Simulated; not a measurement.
InTe

The computed numbers are results of PBE, scalar-relativistic (no spin polarisation) in a plane-wave PAW code at 420 eV, 10×10×10 k-mesh, Gaussian smearing of 0.05 eV. The datasets are the program's generated set soft_2.

```
In Te
1.0
     0.00000    3.14139    3.14139
     3.14139    0.00000    3.14139
     3.14139    3.14139    0.00000
In Te
1 1
Direct
  0.00000 0.00000 0.00000
  0.50000 0.50000 0.50000
```

The chain of runs began from a cell as deposited in COD, expanded in volume.

The run above is the reference. The same cell was run again with other input settings; several of them aren't fit for production, so the rows show the settings' effect and aren't properties of the material.

```tsv
keys changed	outcome	ΔE (meV/atom)	P (GPa)	gap on the mesh (eV)	cell moment (μB)	largest force component (eV/Å)	SCF iterations	rough core-seconds	new warnings
none (reference)	converged	0.0	0.0	metal	–	0.000	–	–	–
scf.lower_state_search: "standard"; hamiltonian.xc: "pbe" → "r2scan"; accuracy: "high"	converged	–	-1.1	metal	–	0.000	8	9	cutoff below recommended
hamiltonian.dispersion: "d3bjatm"	converged	–	-1.8	metal	–	0.000	6	3	–
basis.ecutrho_ratio: 4 → 12; scf.occupations.method: "gaussian" → "cold"; scf.occupations.width: 0.05 → 0.1	converged	-0.2	0.1	metal	–	0.000	7	4	–
accuracy: "high"; basis.ecutwfc: 420 → "22.0 Ry"	converged	65.3	0.0	metal	–	0.000	8	2.5	cutoff below recommended
scf.eigensolver.kind: "davidson"; basis.precision: "f64"	converged	0.0	0.0	metal	–	0.000	6	5	–
scf.convergence.dr2_threshold: 1e-05	converged	0.0	0.0	metal	–	0.000	6	3	force scf threshold loose; stress scf threshold loose
```

ΔE is the energy with the smearing extrapolated to zero. It is left out where the change alters the Hamiltonian or the spin treatment. The varied runs start from atomic densities (corrected by the program's trained start where that serves), with the default search for lower states unless a row changes it.

(1) What happens with these changes: basis.ecutwfc: 420 → "51.4 Ry"; scf.convergence.dr2_threshold: 1e-06?

Answer:

(1) outcome converged, ΔE (meV/atom) -1.2, P (GPa) 0.0, gap on the mesh (eV) metal, largest force component (eV/Å) 0.000, SCF iterations 6, rough core-seconds 8, new warnings force scf threshold loose; stress scf threshold loose.

The pair part of a dispersion correction pulls inward (a three-body part mostly pushes out), and in metals and ionic crystals with large ions it often overbinds.

1 further run (cut off, refused for memory, with changed atoms or starts, or in doubt) is left out.

Of the reference: Spin–orbit coupling, which matters for such heavy elements, is left out. The cell is a metal with an odd number of electrons, and spin polarisation wasn't tried. The relaxed cell is 6 % larger in volume than the cell of this structure in the Crystallography Open Database (29.22 Å³/atom, 1965).

Hardware used for the timed run behind this: 2 threads of Arm Neoverse V2. The host was shared with other jobs. The program was a development build.
